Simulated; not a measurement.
# AlP: shifting one sublattice

The task, for AlP: measure how stiffly every P atom is held.

Method: DFT PBE, scalar-relativistic, plane waves, PAW.

5 further runs of the same task are left out: 3 that didn't finish, 2 set aside as unsound or not needed.

### Step 1. Starting point

It takes space group P6_3mc (No. 186, hexagonal). The conventional cell has a = 3.888 Å, b = 3.888 Å, c = 6.381 Å, α = 90.00°, β = 90.00°, γ = 120.00°. Around Al (site symmetry 3m) lie 4 P at 2.38 to 2.39 Å. Around P (site symmetry 3m) lie 4 Al at 2.38 to 2.39 Å.

As a file:

```cif
data_structure
_symmetry_space_group_name_H-M 'P6_3mc'
_symmetry_Int_Tables_number 186
_cell_length_a 3.8876
_cell_length_b 3.8876
_cell_length_c 6.3808
_cell_angle_alpha 90.000
_cell_angle_beta 90.000
_cell_angle_gamma 120.000
_cell_volume 83.52
loop_
_atom_site_label
_atom_site_type_symbol
_atom_site_symmetry_multiplicity
_atom_site_Wyckoff_symbol
_atom_site_fract_x
_atom_site_fract_y
_atom_site_fract_z
_atom_site_occupancy
Al1 Al 2 b 0.33333 0.66667 0.00005 1
P1 P 2 b 0.33333 0.66667 0.37495 1
```

It goes back to an entry of the Materials Project, which need not be the stable form.

It is the result of an earlier relaxation at this level (volume 20.88 Å³/atom; gap on the mesh: 1.96 eV).

### Step 2. Zero of energy

Reference values: F = -2588.8730 eV; pressure 0.02 GPa; largest force 0.000 eV/Å; gap on the mesh 1.96 eV. It was computed beforehand with the settings of the runs below.

### Step 3. Next: shifting one sublattice

Every P atom is moved by x along the Cartesian unit vector (0.707, 0.707, 0.000); the cell and all other atoms stay fixed. Forces below are components along that vector, summed over the moved atoms.

### Step 4. Point x = -0.500 Å

File input.yaml:

```yaml
crystal:
  lattice:
    - [3.8876224214, 0.0, 0.0]
    - [-1.9438112107, 3.3667797772, 0.0]
    - [0.0, 0.0, 6.3808424297]
  atoms:
    - { symbol: Al, position: [0.3333333333, 0.6666666667, 4.68389e-05] }
    - { symbol: Al, position: [0.6666666667, 0.3333333333, 0.5000468389] }
    - { symbol: P, position: [0.1898838222, 0.5616543362, 0.3749531611] }
    - { symbol: P, position: [0.5232171555, 0.2283210029, 0.8749531611] }
basis:
  ecutwfc: 420
kpoints:
  mp_grid: { grid: [12, 12, 4] }
hamiltonian:
  xc: pbe
scf:
  occupations: { method: gaussian, width: 0.05 }
output:
  forces: true
  stress: true
  eigenvalues: true
```

Command:

```console
dft run input.yaml --threads 1 --pin off --max-ram 2560MiB --backend cpu --events-out ev --progress --plain --runs-dir out
```

The log of the run, cut to the lines that bear on the results:

```text
Warning: RAYON_NUM_THREADS=1 ignored (pool sized by the plan → 1); use --threads N
[...]
Pseudopotentials: kind: paw
Pseudopotential: Al, paw, valence charge 3, recommended cutoff 420 eV (normal), Al.paw
Pseudopotential: P, paw, valence charge 5, recommended cutoff 420 eV (normal), P.paw
Functional definition: PBE
[...]
Crystal: 4 atoms, lattice volume = 83.517 Å³
Basis set: ecut = 420 eV, 1665 PW (Γ), exchange–correlation on 54×54×90 points (8 copies of the dense FFT grid, shifted against one another)
Bands: 12, of which v1, the nominal top of the filled ones, is band 8 counted from 1 (7 counted from 0)
Symmetry: 1 space group operations
Space group: P1 (ITA 1), of the structure as read, at distance tolerance 4.4e-5 Å
k-points: 292 of 576 (time reversal used)
[...]
SCF iter   1: F=—  HF=-2586.313394 eV  |F-HF|=—  |Δ(HF+E_count)|=         —  Δρ=1.63e-3  dr2=2.90e-3  ethr=1.77e-3  ⟨swp⟩=7.5  Hψ=29182  notcnv=0
[...]
SCF iter   7: F=-2586.312795 eV  HF=-2586.312795 eV  |F-HF|=1.28e-8  |Δ(HF+E_count)|=   3.56e-7  Δρ=3.33e-6  dr2=7.74e-9  ethr=6.25e-10  ⟨swp⟩=7.1  Hψ=20270  notcnv=0
[...]
SCF converged after 7 iterations
Free energy (F): -2586.312795 eV
[...]
E sigma→0 (E₀):  -2586.312795 eV
Fermi energy:    5.940693 eV
[...]
--- Forces (eV/Å), atoms counted from 1 ---
  atom   1  Al    -0.79763039    -3.70313411     1.62707986
  atom   2  Al    -7.08612793    -3.87931928     2.95302124
  atom   3  P      7.19648420     3.86864747    -2.93533264
  atom   4  P      0.68724416     3.71377640    -1.64475844
[...]
--- Stress (GPa, compression-positive) ---
       13.452509       4.619832      -8.867297
        4.619867      10.391303      -8.390819
       -8.867338      -8.390751       2.946345
  P = ⅓ Tr σ = 8.9301 GPa (89.301 kbar)
--- Band table (eV; the first three rows and the last of 292) ---
  k-point 0: bands = ["-6.7062", "-5.1746", "-0.6347", "3.2168", "3.4771", "4.6579", "5.2626", "5.5511", "6.9506", "7.7655", "8.8683", "8.9475"]
[...]
```

Run time: 26 s. Hardware: 1 thread of Intel Xeon Platinum 8488C (Sapphire Rapids), shared host; peak memory 0.67 GiB.

### Step 5. Point x = 0.375 Å

Changes to input.yaml since step 4:

```diff
@@ -8,4 +8,4 @@
     - { symbol: Al, position: [0.6666666667, 0.3333333333, 0.5000468389] }
-    - { symbol: P, position: [0.1898838222, 0.5616543362, 0.3749531611] }
-    - { symbol: P, position: [0.5232171555, 0.2283210029, 0.8749531611] }
+    - { symbol: P, position: [0.4409204667, 0.7454259145, 0.3749531611] }
+    - { symbol: P, position: [0.7742538, 0.4120925812, 0.8749531611] }
 basis:
```

Command:

```console
dft run input.yaml --threads 1 --pin off --max-ram 2560MiB --backend cpu --events-out ev --progress --plain --runs-dir out
```

The log of the run, cut to the lines that bear on the results:

```text
Warning: RAYON_NUM_THREADS=1 ignored (pool sized by the plan → 1); use --threads N
[...]
[... 4 set-up lines as earlier in the session ...]
[...]
Crystal: 4 atoms, lattice volume = 83.517 Å³
Basis set: ecut = 420 eV, 1665 PW (Γ), exchange–correlation on 54×54×90 points (8 copies of the dense FFT grid, shifted against one another)
Bands: 12, of which v1, the nominal top of the filled ones, is band 8 counted from 1 (7 counted from 0)
[... 2 set-up lines as earlier in the session ...]
k-points: 292 of 576 (time reversal used)
[...]
SCF iter   1: F=—  HF=-2587.474544 eV  |F-HF|=—  |Δ(HF+E_count)|=         —  Δρ=1.39e-3  dr2=2.24e-3  ethr=1.77e-3  ⟨swp⟩=7.3  Hψ=28862  notcnv=0
[...]
SCF iter   7: F=-2587.473992 eV  HF=-2587.473992 eV  |F-HF|=4.35e-9  |Δ(HF+E_count)|=   1.28e-7  Δρ=2.30e-6  dr2=3.92e-9  ethr=6.25e-10  ⟨swp⟩=7.0  Hψ=20092  notcnv=0
[...]
SCF converged after 7 iterations
Free energy (F): -2587.473992 eV
[...]
E sigma→0 (E₀):  -2587.473992 eV
Fermi energy:    5.992803 eV
[...]
--- Forces (eV/Å), atoms counted from 1 ---
  atom   1  Al     4.43435590     2.74348298     1.50829000
  atom   2  Al     1.06891664     2.68726228     0.97905571
  atom   3  P     -0.99519760    -2.69095326    -0.98770374
  atom   4  P     -4.50804837    -2.73976451    -1.49963637
[...]
--- Stress (GPa, compression-positive) ---
        7.103223       2.633939       5.892698
        2.633946       6.113337       5.779200
        5.892700       5.779194       1.308590
  P = ⅓ Tr σ = 4.8417 GPa (48.417 kbar)
--- Band table (eV; the first three rows and the last of 292) ---
  k-point 0: bands = ["-6.6513", "-5.0847", "-0.6332", "3.4513", "3.6071", "4.6265", "5.2062", "5.4599", "7.0692", "7.8712", "8.9164", "9.0741"]
[...]
```

Wall time 19 s (1 thread of Intel Xeon Platinum 8488C (Sapphire Rapids), shared host); peak memory 0.66 GiB.

### Step 6. Point x = -0.250 Å

Changes to input.yaml since step 5:

```diff
@@ -8,4 +8,4 @@
     - { symbol: Al, position: [0.6666666667, 0.3333333333, 0.5000468389] }
-    - { symbol: P, position: [0.4409204667, 0.7454259145, 0.3749531611] }
-    - { symbol: P, position: [0.7742538, 0.4120925812, 0.8749531611] }
+    - { symbol: P, position: [0.2616085778, 0.6141605014, 0.3749531611] }
+    - { symbol: P, position: [0.5949419111, 0.2808271681, 0.8749531611] }
 basis:
```

Command:

```console
dft run input.yaml --threads 1 --pin off --max-ram 2560MiB --backend cpu --events-out ev --progress --plain --runs-dir out
```

The log of the run, cut to the lines that bear on the results:

```text
Warning: RAYON_NUM_THREADS=1 ignored (pool sized by the plan → 1); use --threads N
[...]
[... 4 set-up lines as earlier in the session ...]
[...]
Crystal: 4 atoms, lattice volume = 83.517 Å³
Basis set: ecut = 420 eV, 1665 PW (Γ), exchange–correlation on 54×54×90 points (8 copies of the dense FFT grid, shifted against one another)
Bands: 12, of which v1, the nominal top of the filled ones, is band 8 counted from 1 (7 counted from 0)
[... 2 set-up lines as earlier in the session ...]
k-points: 292 of 576 (time reversal used)
[...]
SCF iter   1: F=—  HF=-2588.263805 eV  |F-HF|=—  |Δ(HF+E_count)|=         —  Δρ=1.23e-3  dr2=1.92e-3  ethr=1.77e-3  ⟨swp⟩=7.3  Hψ=28588  notcnv=0
[...]
SCF iter   6: F=-2588.263336 eV  HF=-2588.263336 eV  |F-HF|=8.12e-9  |Δ(HF+E_count)|=   3.62e-7  Δρ=7.26e-6  dr2=6.53e-8  ethr=6.25e-10  ⟨swp⟩=8.0  Hψ=21469  notcnv=0
[...]
SCF converged after 6 iterations
Free energy (F): -2588.263336 eV
[...]
E sigma→0 (E₀):  -2588.263336 eV
Fermi energy:    5.996131 eV
[...]
--- Forces (eV/Å), atoms counted from 1 ---
  atom   1  Al    -1.03229682    -1.74288918     0.46513630
  atom   2  Al    -2.47443602    -1.75417108     0.61582598
  atom   3  P      2.51120237     1.75337685    -0.61293960
  atom   4  P      0.99552215     1.74368003    -0.46807349
[...]
--- Stress (GPa, compression-positive) ---
        3.006025       1.174111      -3.618081
        1.174106       2.806622      -3.603019
       -3.618074      -3.603062       0.477072
  P = ⅓ Tr σ = 2.0966 GPa (20.966 kbar)
--- Band table (eV; the first three rows and the last of 292) ---
  k-point 0: bands = ["-6.6061", "-5.0116", "-0.6284", "3.6978", "3.7709", "4.6207", "5.0887", "5.2934", "7.1652", "7.9483", "9.0008", "9.1102"]
[...]
```

Run time: 19 s. Hardware: 1 thread of Intel Xeon Platinum 8488C (Sapphire Rapids), shared host; peak memory 0.66 GiB.

### Step 7. At x = 0.125 Å

Changes to input.yaml since step 6:

```diff
@@ -8,4 +8,4 @@
     - { symbol: Al, position: [0.6666666667, 0.3333333333, 0.5000468389] }
-    - { symbol: P, position: [0.2616085778, 0.6141605014, 0.3749531611] }
-    - { symbol: P, position: [0.5949419111, 0.2808271681, 0.8749531611] }
+    - { symbol: P, position: [0.3691957111, 0.6929197493, 0.3749531611] }
+    - { symbol: P, position: [0.7025290445, 0.359586416, 0.8749531611] }
 basis:
```

Command:

```console
dft run input.yaml --threads 1 --pin off --max-ram 2560MiB --backend cpu --events-out ev --progress --plain --runs-dir out
```

The log of the run, cut to the lines that bear on the results:

```text
Warning: RAYON_NUM_THREADS=1 ignored (pool sized by the plan → 1); use --threads N
[...]
[... 4 set-up lines as earlier in the session ...]
[...]
Crystal: 4 atoms, lattice volume = 83.517 Å³
Basis set: ecut = 420 eV, 1665 PW (Γ), exchange–correlation on 54×54×90 points (8 copies of the dense FFT grid, shifted against one another)
Bands: 12, of which v1, the nominal top of the filled ones, is band 8 counted from 1 (7 counted from 0)
[... 2 set-up lines as earlier in the session ...]
k-points: 292 of 576 (time reversal used)
[...]
SCF iter   1: F=—  HF=-2588.722712 eV  |F-HF|=—  |Δ(HF+E_count)|=         —  Δρ=1.19e-3  dr2=1.88e-3  ethr=1.77e-3  ⟨swp⟩=7.2  Hψ=28366  notcnv=0
[...]
SCF iter   6: F=-2588.722320 eV  HF=-2588.722321 eV  |F-HF|=4.45e-8  |Δ(HF+E_count)|=   8.37e-8  Δρ=5.08e-6  dr2=6.81e-8  ethr=6.25e-10  ⟨swp⟩=4.6  Hψ=20121  notcnv=0
[...]
SCF converged after 6 iterations
Free energy (F): -2588.722320 eV
[...]
E sigma→0 (E₀):  -2588.722320 eV
Fermi energy:    5.946121 eV
[...]
--- Forces (eV/Å), atoms counted from 1 ---
  atom   1  Al     1.03200947     0.85596401     0.14281422
  atom   2  Al     0.67950006     0.85524587     0.12467963
  atom   3  P     -0.66966569    -0.85529284    -0.12485818
  atom   4  P     -1.04184900    -0.85592357    -0.14271281
[...]
--- Stress (GPa, compression-positive) ---
        0.738310       0.293140       1.726327
        0.293145       0.725554       1.725836
        1.726314       1.725859       0.118095
  P = ⅓ Tr σ = 0.5273 GPa (5.273 kbar)
--- Band table (eV; the first three rows and the last of 292) ---
  k-point 0: bands = ["-6.5766", "-4.9643", "-0.6238", "3.9032", "3.9219", "4.6764", "4.9586", "5.0752", "7.2273", "7.9949", "9.0859", "9.1169"]
[...]
```

It took 22 s on 1 thread of Intel Xeon Platinum 8488C (Sapphire Rapids), shared host; peak memory 0.67 GiB.

### Step 8. At x = 0.438 Å

Changes to input.yaml since step 7:

```diff
@@ -8,4 +8,4 @@
     - { symbol: Al, position: [0.6666666667, 0.3333333333, 0.5000468389] }
-    - { symbol: P, position: [0.3691957111, 0.6929197493, 0.3749531611] }
-    - { symbol: P, position: [0.7025290445, 0.359586416, 0.8749531611] }
+    - { symbol: P, position: [0.4588516556, 0.7585524558, 0.3749531611] }
+    - { symbol: P, position: [0.7921849889, 0.4252191225, 0.8749531611] }
 basis:
```

Command:

```console
dft run input.yaml --threads 1 --pin off --max-ram 2560MiB --backend cpu --events-out ev --progress --plain --runs-dir out
```

The log of the run, cut to the lines that bear on the results:

```text
[...]
SCF converged after 7 iterations
Free energy (F): -2586.943392 eV
[...]
E sigma→0 (E₀):  -2586.943392 eV
Fermi energy:    5.971825 eV
[...]
--- Forces (eV/Å), atoms counted from 1 ---
  atom   1  Al     5.65979810     3.28944782     2.15096213
  atom   2  Al     0.97109547     3.18573809     1.28862550
  atom   3  P     -0.87830941    -3.19229617    -1.30144042
  atom   4  P     -5.75255389    -3.28285864    -2.13813665
[...]
--- Stress (GPa, compression-positive) ---
        9.966178       3.567370       7.267791
        3.567395       8.151506       7.022939
        7.267808       7.022897       2.001247
  P = ⅓ Tr σ = 6.7063 GPa (67.063 kbar)
--- Band table (eV; the first three rows and the last of 292) ---
  k-point 0: bands = ["-6.6780", "-5.1282", "-0.6346", "3.3305", "3.5358", "4.6407", "5.2441", "5.5153", "7.0118", "7.8217", "8.8884", "9.0163"]
[...]
```

Run time: 21 s. Hardware: 1 thread of Intel Xeon Platinum 8488C (Sapphire Rapids), shared host; peak memory 0.67 GiB.

### Step 9. x = 0.312 Å

Changes to input.yaml since step 8:

```diff
@@ -8,4 +8,4 @@
     - { symbol: Al, position: [0.6666666667, 0.3333333333, 0.5000468389] }
-    - { symbol: P, position: [0.4588516556, 0.7585524558, 0.3749531611] }
-    - { symbol: P, position: [0.7921849889, 0.4252191225, 0.8749531611] }
+    - { symbol: P, position: [0.4229892778, 0.7322993732, 0.3749531611] }
+    - { symbol: P, position: [0.7563226111, 0.3989660399, 0.8749531611] }
 basis:
```

Command:

```console
dft run input.yaml --threads 1 --pin off --max-ram 2560MiB --backend cpu --events-out ev --progress --plain --runs-dir out
```

The log of the run, cut to the lines that bear on the results:

```text
[...]
SCF converged after 7 iterations
Free energy (F): -2587.912030 eV
[...]
E sigma→0 (E₀):  -2587.912030 eV
Fermi energy:    6.001326 eV
[...]
--- Forces (eV/Å), atoms counted from 1 ---
  atom   1  Al     3.38056112     2.23408527     1.00261780
  atom   2  Al     1.08968779     2.20684381     0.70295645
  atom   3  P     -1.03509187    -2.20868592    -0.70827494
  atom   4  P     -3.43513706    -2.23222277    -0.99730126
[...]
--- Stress (GPa, compression-positive) ---
        4.801999       1.833348       4.690476
        1.833342       4.320008       4.644764
        4.690472       4.644791       0.815736
  P = ⅓ Tr σ = 3.3126 GPa (33.126 kbar)
--- Band table (eV; the first three rows and the last of 292) ---
  k-point 0: bands = ["-6.6270", "-5.0454", "-0.6309", "3.5755", "3.6871", "4.6185", "5.1527", "5.3853", "7.1208", "7.9135", "8.9553", "9.1024"]
[...]
```

Run time: 21 s. Hardware: 1 thread of Intel Xeon Platinum 8488C (Sapphire Rapids), shared host; peak memory 0.66 GiB.

### Step 10. Point x = 0.188 Å

Changes to input.yaml since step 9:

```diff
@@ -8,4 +8,4 @@
     - { symbol: Al, position: [0.6666666667, 0.3333333333, 0.5000468389] }
-    - { symbol: P, position: [0.4229892778, 0.7322993732, 0.3749531611] }
-    - { symbol: P, position: [0.7563226111, 0.3989660399, 0.8749531611] }
+    - { symbol: P, position: [0.3871269, 0.7060462906, 0.3749531611] }
+    - { symbol: P, position: [0.7204602333, 0.3727129573, 0.8749531611] }
 basis:
```

Command:

```console
dft run input.yaml --threads 1 --pin off --max-ram 2560MiB --backend cpu --events-out ev --progress --plain --runs-dir out
```

The log of the run, cut to the lines that bear on the results:

```text
[...]
SCF converged after 6 iterations
Free energy (F): -2588.532350 eV
[...]
E sigma→0 (E₀):  -2588.532350 eV
Fermi energy:    5.977272 eV
[...]
--- Forces (eV/Å), atoms counted from 1 ---
  atom   1  Al     1.69657872     1.29689130     0.33325020
  atom   2  Al     0.89590564     1.29329123     0.27061138
  atom   3  P     -0.87439116    -1.29354609    -0.27188274
  atom   4  P     -1.71808950    -1.29663492    -0.33203563
[...]
--- Stress (GPa, compression-positive) ---
        1.665001       0.660085       2.639742
        0.660087       1.601375       2.636138
        2.639731       2.636176       0.254699
  P = ⅓ Tr σ = 1.1737 GPa (11.737 kbar)
--- Band table (eV; the first three rows and the last of 292) ---
  k-point 0: bands = ["-6.5891", "-4.9843", "-0.6259", "3.8104", "3.8521", "4.6382", "5.0209", "5.1881", "7.2010", "7.9755", "9.0465", "9.1132"]
[...]
```

It took 22 s on 1 thread of Intel Xeon Platinum 8488C (Sapphire Rapids), shared host; peak memory 0.66 GiB.

### Step 11. x = 0.062 Å

Changes to input.yaml since step 10:

```diff
@@ -8,4 +8,4 @@
     - { symbol: Al, position: [0.6666666667, 0.3333333333, 0.5000468389] }
-    - { symbol: P, position: [0.3871269, 0.7060462906, 0.3749531611] }
-    - { symbol: P, position: [0.7204602333, 0.3727129573, 0.8749531611] }
+    - { symbol: P, position: [0.3512645222, 0.679793208, 0.3749531611] }
+    - { symbol: P, position: [0.6845978556, 0.3464598746, 0.8749531611] }
 basis:
```

Command:

```console
dft run input.yaml --threads 1 --pin off --max-ram 2560MiB --backend cpu --events-out ev --progress --plain --runs-dir out
```

The log of the run, cut to the lines that bear on the results:

```text
[...]
SCF converged after 6 iterations
Free energy (F): -2588.835452 eV
[...]
E sigma→0 (E₀):  -2588.835452 eV
Fermi energy:    5.906496 eV
[...]
--- Forces (eV/Å), atoms counted from 1 ---
  atom   1  Al     0.46927087     0.42548116     0.03485668
  atom   2  Al     0.38164931     0.42543504     0.03249723
  atom   3  P     -0.37915176    -0.42543675    -0.03265727
  atom   4  P     -0.47176590    -0.42547695    -0.03473450
[...]
--- Stress (GPa, compression-positive) ---
        0.194935       0.073199       0.853434
        0.073202       0.194141       0.853412
        0.853425       0.853421       0.045320
  P = ⅓ Tr σ = 0.1448 GPa (1.448 kbar)
--- Band table (eV; the first three rows and the last of 292) ---
  k-point 0: bands = ["-6.5690", "-4.9521", "-0.6225", "3.9652", "3.9699", "4.7368", "4.9133", "4.9649", "7.2434", "8.0066", "9.1127", "9.1206"]
[...]
```

Run time: 22 s. Hardware: 1 thread of Intel Xeon Platinum 8488C (Sapphire Rapids), shared host; peak memory 0.67 GiB.

### Step 12. All points together

Collected from the runs (energy zero: the undisturbed cell):

```tsv
x (Å)	ΔE (meV/cell)	force on the moved atoms (eV/Å)	pressure (GPa)	gap on the mesh (eV)
-0.500	2560.2	10.936	8.9	0.78
-0.250	609.7	4.952	2.1	1.41
0.000	0.0	0.000	0.0	1.96
0.062	37.6	-1.203	0.1	1.88
0.125	150.7	-2.420	0.5	1.74
0.188	340.7	-3.665	1.2	1.58
0.312	961.0	-6.301	3.3	1.23
0.375	1399.0	-7.732	4.8	1.07
0.438	1929.6	-9.267	6.7	0.91
```

Not run, since symmetry makes them alike: 0.500 repeats -0.500, -0.375 repeats 0.375, 0.250 repeats -0.250, -0.125 repeats 0.125. Energy, pressure and gap are the same there.

### Step 13. What came out

| quantity | value |
| --- | --- |
| force constant along x, from the points at -0.250, 0 and 0.062 Å | 19.37 eV/Å² for the 2 moved atoms together |

**Reading.** The restoring force grows by 19.37 eV/Å per Å near the site for the 2 atoms together, 9.68 on average. The step of 0.25 Å is wide, so anharmonic terms mix in. The undisturbed cell stays the lowest of the sampled points. The gap on the mesh stays between 0.78 and 1.96 eV.
